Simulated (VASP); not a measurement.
A run of VASP 6.6.1 is set up as follows.

File INCAR:

```
SYSTEM = ZrRu
PREC = Accurate
ENCUT = 500
EDIFF = 1E-6
ISMEAR = 0
SIGMA = 0.02
LREAL = .FALSE.
LASPH = .TRUE.
NELM = 100
ALGO = Normal
ISIF = 2
LWAVE = .FALSE.
LCHARG = .FALSE.
GGA = PE
```

The input KPOINTS:

```
Automatic mesh
0
G
  8 8 8
  0 0 0
```

File POSCAR:

```
ZrRu
3.253
    1.000000000000      0.000000000000      0.000000000000
    0.000000000000      1.000000000000      0.000000000000
    0.000000000000      0.000000000000      1.000000000000
Ru Zr
1 1
Direct
    0.0000000000      0.0000000000      0.0000000000
    0.5000000000      0.5000000000      0.5000000000
```

Potentials or basis: VASP PAW PBE potentials, release 64 (Ru, Zr_sv).

Command:

```console
$ cat potpaw_PBE.64/Ru/POTCAR potpaw_PBE.64/Zr_sv/POTCAR > POTCAR
$ mpirun -np 1 vasp_std > vasp.out
```

**Question.** Estimate the pressure.

**Answer.** 2.2 GPa.

**Question.** What does it give for the band gap on the k mesh?

**Answer.** None (metal or under the smearing width).

Time and hardware: the PBE single point behind this (2 atoms in its input) took 5.9 s on one MPI rank of Intel Xeon 6975P-C (Granite Rapids). The host was shared with other jobs, which can slow a run.
